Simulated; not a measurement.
**Mg3H2S2O10: gradients and densities at the nuclei**

What field gradients would nuclear probes meet in Mg3H2S2O10? The gradients are computed first, then checked by further runs. The cell is a computed entry of the Materials Project. Planned: a single point, then r2SCAN.

Program: an electronic-structure code. Level of theory: DFT, PBE, plane-wave PAW, default files, scalar-relativistic, as far as a step names no other. These are calculated values, not measurements.

1 further run of the same task is left out (it didn't finish).

## Step 1: The system as given

The structure is monoclinic, space group C2/m (No. 12). The conventional cell has a = 13.920 Å, b = 5.567 Å, c = 5.163 Å, α = 90.00°, β = 111.52°, γ = 90.00°. Mg (site symmetry 2/m) is surrounded by 6 O at 2.12 to 2.14 Å. Around Mg (site symmetry -1) lie 6 O at 2.07 to 2.11 Å. H (site symmetry m) is surrounded by 1 O at 0.98 Å. S (site symmetry m) is surrounded by 4 O at 1.47 to 1.51 Å. Around O (site symmetry m) lie 1 H at 0.98 Å. O (site symmetry m) has 1 S at 1.51 Å and 2 Mg at 2.07 Å as nearest neighbours. Around O (site symmetry 1) lie 1 S at 1.47 Å. O (site symmetry m) has 1 S at 1.50 Å and 2 Mg at 2.11 Å as nearest neighbours.

As a file:

```
CELL_PARAMETERS angstrom
6.96021 -2.78334 0.00000
6.96021 2.78334 0.00000
-1.89380 0.00000 4.80296
ATOMIC_POSITIONS crystal
Mg 0.50000 0.50000 0.00000
Mg 0.50000 0.00000 0.50000
Mg 0.00000 0.50000 0.50000
H 0.39658 0.39658 0.48063
H 0.60342 0.60342 0.51937
S 0.12292 0.12292 0.88016
S 0.87708 0.87708 0.11983
O 0.36811 0.36811 0.62750
O 0.63189 0.63189 0.37250
O 0.19349 0.19349 0.18222
O 0.71652 0.16037 0.17896
O 0.16037 0.71652 0.17896
O 0.18995 0.18995 0.70955
O 0.80651 0.80651 0.81778
O 0.28348 0.83963 0.82104
O 0.83963 0.28348 0.82104
O 0.81005 0.81005 0.29045
```

## Step 2: Single point at the given positions

Contents of input.yaml:

```yaml
crystal:
  lattice:
    - [6.9602110307, -2.783339, 0.0]
    - [6.9602110307, 2.783339, 0.0]
    - [-1.8938003778, 0.0, 4.8029606865]
  atoms:
    - { symbol: Mg, position: [0.5, 0.5, 0.0] }
    - { symbol: Mg, position: [0.5, 0.0, 0.5] }
    - { symbol: Mg, position: [0.0, 0.5, 0.5] }
    - { symbol: H, position: [0.396578, 0.396578, 0.480628] }
    - { symbol: H, position: [0.603422, 0.603422, 0.519372] }
    - { symbol: S, position: [0.122916, 0.122916, 0.880165] }
    - { symbol: S, position: [0.877084, 0.877084, 0.119835] }
    - { symbol: O, position: [0.36811, 0.36811, 0.627495] }
    - { symbol: O, position: [0.63189, 0.63189, 0.372505] }
    - { symbol: O, position: [0.193494, 0.193494, 0.18222] }
    - { symbol: O, position: [0.716518, 0.160366, 0.178957] }
    - { symbol: O, position: [0.160366, 0.716518, 0.178957] }
    - { symbol: O, position: [0.189949, 0.189949, 0.709548] }
    - { symbol: O, position: [0.806506, 0.806506, 0.81778] }
    - { symbol: O, position: [0.283482, 0.839634, 0.821043] }
    - { symbol: O, position: [0.839634, 0.283482, 0.821043] }
    - { symbol: O, position: [0.810051, 0.810051, 0.290452] }
kpoints:
  mp_grid: { grid: [4, 4, 4] }
scf:
  occupations: { method: fermi_dirac, width: 0.02 }
hamiltonian:
  xc: pbe
  pseudopotentials: { kind: paw }
output:
  forces: true
  stress: true
  populations: true
  efg:
    quadrupole_moments_barn: { Mg: 0.1994, H: 0.00285783, S: -0.0694, O: -0.02558 }
    contact_densities: true
  write_density: true
  write_potential: true
  elf: true
  volumetric_format: npy
```

Run with:

```console
> dft run input.yaml --threads 1 --pin off --max-ram 2560MiB --backend cpu --events-out ev --progress --plain --runs-dir out
```

The log of the run:

```text
Warning: RAYON_NUM_THREADS=1 ignored (pool sized by the plan → 1); use --threads N
Engine: dft, aarch64-unknown-linux-gnu
Pseudopotentials: kind: paw
Pseudopotential: Mg, paw, valence charge 10, recommended cutoff 420 eV (normal), Mg.paw
Pseudopotential: H, paw, valence charge 1, recommended cutoff 420 eV (normal), H.paw
Pseudopotential: S, paw, valence charge 6, recommended cutoff 420 eV (normal), S.paw
Pseudopotential: O, paw, valence charge 6, recommended cutoff 420 eV (normal), O.paw
Functional definition: PBE
  parameter kappa = 0.804
  parameter beta = 0.06672455060314922
  exchange = pbe_x(kappa = kappa, mu = beta*pi^2/3)
  correlation = pbe_c(beta = beta)
Crystal: 17 atoms, lattice volume = 186.092 Å³
Basis set: ecut = 420 eV, 3673 PW (Γ), exchange–correlation on 108×108×72 points (8 copies of the dense FFT grid, shifted against one another)
Bands: 69, of which v1, the nominal top of the filled ones, is band 52 counted from 1 (51 counted from 0)
Symmetry: 4 space group operations
Space group: C2/m (ITA 12), of the structure as read, at distance tolerance 5.7e-5 Å
k-points: 24 of 64
Non-local potential: Mg, projectors of the file, l = 0: 3, l = 1: 2, l = 2: 1
Non-local potential: H, projectors of the file, l = 0: 2, l = 1: 1
Non-local potential: S, projectors of the file, l = 0: 2, l = 1: 2, l = 2: 2
Non-local potential: O, projectors of the file, l = 0: 2, l = 1: 2, l = 2: 1
PAW form: soft (Blöchl's): semilocal exchange-correlation on the pseudo side does not see the compensation charge
PAW one-centre angular grid: Mg, 110 points (default); XC on 64 Gauss nodes
PAW one-centre angular grid: H, 110 points (default); XC on 64 Gauss nodes
PAW one-centre angular grid: S, 110 points (default); XC on 64 Gauss nodes
PAW one-centre angular grid: O, 110 points (default); XC on 64 Gauss nodes
Initial density: superposition of atomic densities (neutral atoms: chi_scale 0, normalization atom), corrected by the library's trained network
Initial wavefunctions: pseudopotential atomic-orbital guess
Functional: x = pbe(κ = 0.804, μ = 0.2195149727645171), c = pbe(β = 0.06672455060314922)
SCF iter   1: F=—  HF=-13288.932015 eV  |F-HF|=—  |Δ(HF+E_count)|=         —  Δρ=1.91e-3  dr2=5.00e-3  ethr=1.77e-3  ⟨swp⟩=6.0  Hψ=7331  notcnv=0  defer=34
preconditioner: auto → Resta (q_TF=auto, 2.476 Å⁻¹)  ε∞=3.0  [insulator: Δε(μ)=5.627 eV  Ē_g=17.111 eV  σ=0.020 eV  W_gap=1.00  n_scr=40 (ndim 8)  ℏωp=24.3 eV  f_vac=0.107  D(μ)=0.00/eV (n_scr^D=0)  ε∞_Penn≈3.0]
SCF iter   2: F=—  HF=-13288.923397 eV  |F-HF|=—  |Δ(HF+E_count)|=   8.62e-3  Δρ=9.89e-4  dr2=8.91e-4  ethr=4.81e-6  ⟨swp⟩=3.0  Hψ=3453  notcnv=0  defer=261
SCF iter   3: F=—  HF=-13288.929983 eV  |F-HF|=—  |Δ(HF+E_count)|=   6.59e-3  Δρ=4.25e-4  dr2=2.39e-4  ethr=8.57e-7  ⟨swp⟩=2.0  Hψ=2258  notcnv=0  defer=261
SCF iter   4: F=—  HF=-13288.930890 eV  |F-HF|=—  |Δ(HF+E_count)|=   9.07e-4  Δρ=1.10e-4  dr2=1.98e-5  ethr=2.30e-7  ⟨swp⟩=2.0  Hψ=2355  notcnv=0  defer=261
SCF iter   5: F=—  HF=-13288.930908 eV  |F-HF|=—  |Δ(HF+E_count)|=   1.78e-5  Δρ=4.57e-5  dr2=4.25e-6  ethr=1.90e-8  ⟨swp⟩=3.0  Hψ=3367  notcnv=0  defer=261
SCF iter   6: F=—  HF=-13288.930911 eV  |F-HF|=—  |Δ(HF+E_count)|=   2.54e-6  Δρ=2.37e-5  dr2=9.39e-7  ethr=4.08e-9  ⟨swp⟩=2.0  Hψ=2185  notcnv=0  defer=261
SCF iter   7: F=-13288.930911 eV  HF=-13288.930911 eV  |F-HF|=1.11e-8  |Δ(HF+E_count)|=   1.51e-7  Δρ=7.15e-6  dr2=7.65e-8  ethr=9.62e-11  ⟨swp⟩=15.4  Hψ=13836  notcnv=0
SCF 1 converged in 7 iterations: F = -13288.930911 eV  dr2 = 7.65e-8
SCF converged after 7 iterations
Free energy (F): -13288.930911 eV
Harris-Foulkes:  -13288.930911 eV  (|F-HF|=1.11e-8)
Internal energy: -13288.930911 eV  (E = F + TS)
E sigma→0 (E₀):  -13288.930911 eV
Fermi energy:    6.167686 eV
--- Per-component energies (eV) ---
  E_band       = -1366.908355
  E_kinetic    = 2267.958127
  E_local      = -9756.955954  (includes V_loc(G=0)·N_el)
  E_nonlocal   = 821.241081
  E_hartree    = 3511.338320
  E_xc         = -1043.381372
  E_vxc        = -1260.792674  (∫ρ·V_xc dr)
  E_paw        = -3666.717135  (= ΣΔE_a)
  E_vpaw       = -461.053852  (= ΣTr[D̂ρ^β])
  E_aug_tail   = 0.022527  (compensation charges beyond the density's cutoff)
  E_ewald      = -5422.436506
  E_smearing   = -0.000000  (= −TS)
  E_closure    = 0.000000  (closes the sum)
  Σ components = -13288.930911   (vs F -13288.930911, Δ=0.00e0)
--- Forces (eV/Å), atoms counted from 1 ---
  atom   1  Mg     0.00000000     0.00000000     0.00000000
  atom   2  Mg     0.00000000     0.00000000     0.00000000
  atom   3  Mg     0.00000000     0.00000000     0.00000000
  atom   4  H      0.04930190     0.00000000     0.11555208
  atom   5  H     -0.04930190     0.00000000    -0.11555208
  atom   6  S     -0.19462113     0.00000000     0.03009511
  atom   7  S      0.19462113     0.00000000    -0.03009511
  atom   8  O      0.02916043     0.00000000    -0.01282242
  atom   9  O     -0.02916043     0.00000000     0.01282242
  atom  10  O      0.08767391     0.00000000     0.15301237
  atom  11  O      0.07296202     0.16736199     0.04252407
  atom  12  O      0.07296202    -0.16736199     0.04252407
  atom  13  O      0.25329079     0.00000000    -0.20447834
  atom  14  O     -0.08767391     0.00000000    -0.15301237
  atom  15  O     -0.07296202    -0.16736199    -0.04252407
  atom  16  O     -0.07296202     0.16736199    -0.04252407
  atom  17  O     -0.25329079     0.00000000     0.20447834
  max |Σ_I F_I| component: 1.11e-16 eV/Å
--- Stress (GPa, compression-positive) ---
        1.557580       0.000000      -0.568755
        0.000000       0.584963       0.000000
       -0.568755       0.000000       2.000271
  P = ⅓ Tr σ = 1.3809 GPa (13.809 kbar)
--- PAW observables at the nuclei: V_zz in 10²¹ V/m², potentials from the cell's mean, atoms counted from 1 ---
  atom   1  Mg V_zz =    -1.561680   η = 0.7144   by run symmetry: allowed   C_q = -7.5296 MHz
            electrostatic potential = -1099.972305 V   contact ρ = 7795.160441 e/Å³
  atom   2  Mg V_zz =    -1.839687   η = 0.4248   by run symmetry: allowed   C_q = -8.8700 MHz
            electrostatic potential = -1100.139140 V   contact ρ = 7795.907226 e/Å³
  atom   3  Mg V_zz =    -1.839687   η = 0.4248   by run symmetry: allowed   C_q = -8.8700 MHz
            electrostatic potential = -1100.139140 V   contact ρ = 7795.907226 e/Å³
  atom   4  H  V_zz =    +4.068260   η = 0.0438   by run symmetry: allowed   C_q = +0.2811 MHz
            electrostatic potential = -37.830998 V   contact ρ = 3.027396 e/Å³
  atom   5  H  V_zz =    +4.068260   η = 0.0438   by run symmetry: allowed   C_q = +0.2811 MHz
            electrostatic potential = -37.830998 V   contact ρ = 3.027396 e/Å³
  atom   6  S  V_zz =    -2.089549   η = 0.6669   by run symmetry: allowed   C_q = +3.5064 MHz
            electrostatic potential = -1623.545299 V   contact ρ = 19753.959833 e/Å³
  atom   7  S  V_zz =    -2.089549   η = 0.6669   by run symmetry: allowed   C_q = +3.5064 MHz
            electrostatic potential = -1623.545299 V   contact ρ = 19753.959833 e/Å³
  atom   8  O  V_zz =   +11.801790   η = 0.2007   by run symmetry: allowed   C_q = -7.2997 MHz
            electrostatic potential = -619.886563 V   contact ρ = 2154.590369 e/Å³
  atom   9  O  V_zz =   +11.801790   η = 0.2007   by run symmetry: allowed   C_q = -7.2997 MHz
            electrostatic potential = -619.886563 V   contact ρ = 2154.590369 e/Å³
  atom  10  O  V_zz =   +14.244703   η = 0.1403   by run symmetry: allowed   C_q = -8.8107 MHz
            electrostatic potential = -618.967446 V   contact ρ = 2156.059596 e/Å³
  atom  11  O  V_zz =   +14.008730   η = 0.0167   by run symmetry: allowed   C_q = -8.6647 MHz
            electrostatic potential = -619.312550 V   contact ρ = 2157.285137 e/Å³
  atom  12  O  V_zz =   +14.008730   η = 0.0167   by run symmetry: allowed   C_q = -8.6647 MHz
            electrostatic potential = -619.312550 V   contact ρ = 2157.285137 e/Å³
  atom  13  O  V_zz =   +14.364946   η = 0.1489   by run symmetry: allowed   C_q = -8.8850 MHz
            electrostatic potential = -618.963909 V   contact ρ = 2156.079719 e/Å³
  atom  14  O  V_zz =   +14.244703   η = 0.1403   by run symmetry: allowed   C_q = -8.8107 MHz
            electrostatic potential = -618.967446 V   contact ρ = 2156.059596 e/Å³
  atom  15  O  V_zz =   +14.008730   η = 0.0167   by run symmetry: allowed   C_q = -8.6647 MHz
            electrostatic potential = -619.312550 V   contact ρ = 2157.285137 e/Å³
  atom  16  O  V_zz =   +14.008730   η = 0.0167   by run symmetry: allowed   C_q = -8.6647 MHz
            electrostatic potential = -619.312550 V   contact ρ = 2157.285137 e/Å³
  atom  17  O  V_zz =   +14.364946   η = 0.1489   by run symmetry: allowed   C_q = -8.8850 MHz
            electrostatic potential = -618.963909 V   contact ρ = 2156.079719 e/Å³
--- Band table (eV; the first three rows and the last of 24) ---
  k-point 0: bands = ["-69.0888", "-69.0882", "-69.0812", "-35.9235", "-35.8889", "-35.8634", "-35.8578", "-35.8481", "-35.8473", "-35.8060", "-35.7987", "-35.7765", "-19.4155", "-19.3019", "-15.2179", "-15.2119", "-15.2016", "-15.1331", "-15.1074", "-15.0707", "-13.7065", "-13.6003", "-6.0220", "-5.6269", "-3.4715", "-3.0229", "-2.9706", "-2.8221", "-2.4762", "-2.4208", "-0.9019", "-0.8763", "0.0333", "0.0519", "0.1564", "0.4128", "0.7651", "0.7711", "0.8203", "1.0315", "1.0434", "1.6249", "2.3391", "2.4130", "2.5441", "2.5549", "2.6289", "3.0528", "3.0963", "3.1328", "3.2482", "3.2517", "8.9652", "11.3783", "11.4359", "11.8420", "11.8521", "12.0805", "12.2145", "12.5026", "12.7589", "13.1238", "13.7020", "14.1378", "14.7862", "15.0558", "15.3717", "15.6649", "15.8614"]
  k-point 1: bands = ["-69.0888", "-69.0882", "-69.0812", "-35.9235", "-35.8889", "-35.8634", "-35.8578", "-35.8480", "-35.8474", "-35.8052", "-35.7994", "-35.7765", "-19.3893", "-19.3023", "-15.3389", "-15.2082", "-15.1976", "-15.1429", "-15.1211", "-15.0382", "-13.6684", "-13.6105", "-5.7883", "-5.4564", "-3.6053", "-3.2250", "-2.8375", "-2.8138", "-2.4541", "-2.4022", "-0.8937", "-0.8681", "-0.2099", "0.1926", "0.3271", "0.3737", "0.5147", "0.7765", "0.9413", "0.9947", "1.2025", "1.4374", "2.2514", "2.2799", "2.3656", "2.6205", "2.6532", "2.9307", "2.9996", "3.0403", "3.1894", "3.2446", "9.6318", "11.2782", "11.5233", "11.8339", "12.4489", "12.5088", "12.5128", "12.6297", "13.0649", "13.2067", "13.4127", "14.0834", "14.5627", "15.0727", "15.2462", "15.9189", "15.9785"]
  k-point 2: bands = ["-69.0888", "-69.0882", "-69.0812", "-35.9234", "-35.8889", "-35.8635", "-35.8578", "-35.8480", "-35.8475", "-35.8041", "-35.8005", "-35.7765", "-19.3599", "-19.3054", "-15.4296", "-15.2554", "-15.1725", "-15.1455", "-15.1058", "-15.0387", "-13.6315", "-13.6223", "-5.5255", "-5.2623", "-3.7731", "-3.3646", "-2.7892", "-2.7720", "-2.4227", "-2.3880", "-0.8760", "-0.8618", "-0.3689", "0.1861", "0.3442", "0.3662", "0.4758", "0.7633", "0.9260", "1.0693", "1.2968", "1.3499", "1.8785", "2.1442", "2.4338", "2.6180", "2.6584", "2.7119", "2.9090", "3.0165", "3.2527", "3.2731", "10.7956", "10.8445", "11.4035", "12.0264", "12.2827", "12.6222", "12.9064", "13.2153", "13.2992", "13.3195", "13.6621", "14.1096", "14.8848", "15.0511", "15.3837", "15.4737", "15.5194"]
  k-point 23: bands = ["-69.0888", "-69.0882", "-69.0812", "-35.9234", "-35.8889", "-35.8635", "-35.8578", "-35.8481", "-35.8473", "-35.8060", "-35.7987", "-35.7765", "-19.3453", "-19.3205", "-15.4302", "-15.2531", "-15.1765", "-15.1415", "-15.0736", "-15.0685", "-13.6421", "-13.6175", "-5.4133", "-5.3639", "-3.7845", "-3.3602", "-2.8468", "-2.6920", "-2.5485", "-2.2417", "-0.8929", "-0.8040", "-0.3840", "0.1796", "0.1888", "0.2321", "0.6426", "0.6958", "0.9637", "1.0807", "1.2278", "1.2287", "2.1224", "2.1788", "2.5006", "2.6149", "2.6701", "2.6724", "2.8425", "3.0988", "3.1772", "3.3287", "10.4887", "11.1265", "11.5245", "11.9184", "12.2817", "12.5512", "12.8696", "13.2086", "13.3645", "13.3714", "13.6010", "13.9435", "15.0265", "15.0784", "15.1130", "15.5040", "16.0260"]
--- Löwdin populations: 17 sites ---
  site symbol       q [e]
     0     Mg      8.3932
     1     Mg      8.3927
     2     Mg      8.3927
     3      H      0.6226
     4      H      0.6226
     5      S      3.4767
     6      S      3.4767
     7      O      7.0687
     8      O      7.0687
     9      O      6.9367
    10      O      6.8361
    11      O      6.8361
    12      O      6.9219
    13      O      6.9367
    14      O      6.8361
    15      O      6.8361
    16      O      6.9219
  spilling = 0.013691 (of n_electrons = 104.000000)
```

It took 32 s on 1 thread of Arm Neoverse V1, shared host; peak memory 0.58 GiB.

State: gap on the mesh 5.63 eV, largest force 0.326 eV/Å, pressure 1.4 GPa.

Like atoms gathered into sites:

| site | atoms | first shell | V_zz (10²¹ V/m²) | η | C_Q (MHz) |
| --- | --- | --- | --- | --- | --- |
| Mg1 | 1 | 2 H at 2.54 Å, 6 O at 2.12–2.14 Å | -1.56 | 0.71 | -7.53 (²⁵Mg) |
| Mg2 | 2, 3 | 2 H at 2.50 Å, 6 O at 2.07–2.11 Å | -1.84 | 0.42 | -8.87 (²⁵Mg) |
| H | 4, 5 | 1 O at 0.98 Å | 4.07 | 0.04 | 0.281 (²H) |
| S | 6, 7 | 4 O at 1.47–1.51 Å | -2.09 | 0.67 | 3.51 (³³S) |
| O8 | 8, 9 | 1 H at 0.98 Å, 3 Mg at 2.07–2.12 Å | 11.80 | 0.20 | -7.30 (¹⁷O) |
| O10 | 10, 14 | 1 H at 2.68 Å, 1 S at 1.51 Å, 2 Mg at 2.07 Å | 14.24 | 0.14 | -8.81 (¹⁷O) |
| O11 | 11, 12, 15, 16 | 1 H at 2.41 Å, 1 S at 1.47 Å, 1 Mg at 2.14 Å, angle 145° | 14.01 | 0.02 | -8.66 (¹⁷O) |
| O13 | 13, 17 | 1 S at 1.50 Å, 2 Mg at 2.11 Å | 14.36 | 0.15 | -8.89 (¹⁷O) |

C_Q = eQV_zz/h, which is 24.18 MHz for Q = 1 b and V_zz = 10²¹ V/m²; η = (V_xx − V_yy)/V_zz. Quadrupole moments are those of Pyykkö's year-2017 table.

Direction of the V_zz axis (Cartesian unit vector):

```tsv
site	atom	x	y	z
Mg1	1	0.55	0.00	0.84
Mg2	2	0.63	0.74	0.24
H	4	-0.70	0.00	0.72
S	6	0.00	1.00	0.00
O8	8	-0.71	0.00	0.71
O10	10	0.25	0.00	0.97
O11	11	0.49	0.86	0.15
O13	13	0.83	0.00	-0.56
```

The maps below are laid out on this run's own conventional cell (a, b, c = 13.920, 5.567, 5.163 Å).

Density in a lattice plane of the grid's cell (edges 13.92 and 5.16 Å, at 0.000 of the third edge), which holds Mg and H and S and O.

Values in e/Å³, 6 rows by 12 columns:
```
 0.06  0.95  1.81  0.59  0.07  0.35  0.17  0.04  0.01  0.71  4.91  0.04
 0.05  0.31  5.42  0.41  2.13  1.72  0.03  0.05  0.08  0.50  0.36  0.01
 0.02  0.04  0.27  0.11  1.43  0.98  0.01  0.98  1.43  0.11  0.27  0.04
 0.05  0.01  0.36  0.50  0.08  0.05  0.03  1.72  2.13  0.41  5.42  0.31
 0.06  0.04  4.91  0.71  0.01  0.04  0.17  0.35  0.07  0.59  1.81  0.95
 0.02  0.38  1.59  0.08  0.01  0.05 31.44  0.05  0.01  0.08  1.59  0.38
```
Columns run along the first of these edges and rows up along the second, over one cell in 12 and 6 even steps from the bottom left corner. Atoms in the plane (fractional): Mg at (0.50, 0.00), H at (0.40, 0.48), H at (0.60, 0.52), S at (0.12, 0.88), S at (0.88, 0.12), O at (0.37, 0.63), O at (0.63, 0.37), O at (0.19, 0.18), O at (0.19, 0.71), O at (0.81, 0.82), O at (0.81, 0.29).

ELF in the same plane.

Ten even steps from ' ' (0.00) to '@' (0.96):
```
  ::--  ****##..  ::::..--          ####****    
  ::==******%%  ++%%@@--          ..%%##%%++    
  ..::##%%%%::==%%::##--    ::##::  --++::      
      ++++..  ++##@@@@::  ::@@@@##++  ..++++    
        ::++--  ::##::    --##::%%==::%%%%##::..
      ++%%##%%..          --@@%%++  %%******==::
      ****####          --..::::  ..##****  --::
    --**%%--          --..--          --%%**--  
```
Columns run along the first of these edges and rows up along the second, over one cell in 24 and 8 even steps from the bottom left corner. Atoms in the plane (fractional): Mg at (0.50, 0.00), H at (0.40, 0.48), H at (0.60, 0.52), S at (0.12, 0.88), S at (0.88, 0.12), O at (0.37, 0.63), O at (0.63, 0.37), O at (0.19, 0.18), O at (0.19, 0.71), O at (0.81, 0.82), O at (0.81, 0.29).

Both are smooth fields of the valence electrons: close to the nuclei they are not physical.

The highest ELF values outside the cores: 0.99 at H; 0.88 on the O–Mg line, 0.8 Å from O; 0.87 beside O, off the lines to its neighbours, 0.6 Å from O.

(Part 1 of 2 ends here.)
